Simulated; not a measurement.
**Migration of Cr in Si$_{2}$Mo**

Computed with an electronic-structure code, DFT PBE, scalar-relativistic, plane waves, PAW. Settings: 420 eV cutoff, 4×4×3 k-mesh, shifted by half a step, Gaussian smearing of 0.10 eV, no spin polarisation.

Host crystal, relaxed:

```xyz
3
Lattice="-1.6084 1.6084 3.9365 1.6084 -1.6084 3.9365 1.6084 1.6084 -3.9365" Properties=species:S:1:pos:R:3 pbc="T T T"
Si    0.0000    0.0000    2.6382
Si    0.0000    0.0000    5.2348
Mo    0.0000    0.0000    0.0000
```

In a supercell of 24 host sites, Cr trades places with a neighbouring Mo vacancy, moving 3.22 Å between the relaxed ends. Climbing-image nudged elastic band at fixed cell with images 0 (start) to 4 (end), the path measured over all atoms, converged to 0.05 eV/Å; the order of the saddle wasn't checked, and the small cell leaves errors of about a tenth of an eV.

Supercell rows in host cell vectors: 2 0 2; 0 -2 -2; 1 1 0. Cr was set at (0.000, 0.000, 0.000) of the host cell.

At the relaxed start Cr has 8 Si at 2.57 Å, 2 Si at 2.59 Å.

Problem. How high is the barrier, and where does the atom pass?

Solution. 5.86 eV at image 2, where Cr has 4 Si at 2.31 Å, 4 Si at 2.99 Å.

Cost: 1 run of about 31 core-minutes, on Arm Neoverse V1 (shared hosts).